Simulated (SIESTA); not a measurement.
Runs of SIESTA 5.4.2 on Ag. Symmetry: Fm-3m, No. 225, cubic system. Conventional cell: a = 4.085 Å, b = 4.085 Å, c = 4.085 Å, α = 90.00°, β = 90.00°, γ = 90.00°. Around Ag (site symmetry m-3m) lie 12 Ag at 2.89 Å. 

```tsv
level	gap on the mesh (eV)	pressure (GPa)	relaxed volume (Å³/atom)
vdW-DF-C09	none	0.0	16.91
PBE	none	0.0	(b)
vdW-DF	none	0.0	(a)
optB88-vdW	none	0.0	17.82
vdW-DF2	none	0.0	19.92
```

Alike in all rows: task relaxation of cell and atoms; potentials or basis PseudoDojo 0.4 standard (PBE files), DZP (energy shift 0.003 Ry; two zetas on semicore shells); no spin polarisation; cell relaxed; k mesh 5 × 5 × 5; smearing fermi-dirac 0.05 eV; grid cutoff 800 Ry; energy shift 0.003 Ry.

Fill in the values left out.

(a) 19.17; (b) 18.01.

Caveats: short orbitals over semicore shells can move pressures by several GPa; the basis of atomic orbitals isn't converged, which shifts pressures, moduli and gaps; the potentials were made for another functional, which shifts forces and pressure (some runs); the volume moved by over 15 % (some runs).

A k mesh can miss the band edges, and the runs leave out spin-orbit coupling on Ag.

A gap of «none» marks a metal or a gap under the smearing width.

Wall time of the runs with 4 atoms in the input: PBE cell relaxation, 5.5 min; vdW-DF-C09 cell relaxation, 5.8 min; optB88-vdW cell relaxation, 7.2 min; vdW-DF cell relaxation, 10 min; vdW-DF2 cell relaxation, 11 min. They ran on one thread of Intel Xeon Platinum 8259CL (Skylake/Cascade Lake). Each time covers all that its run computed. The hosts were shared, so the times are rough.
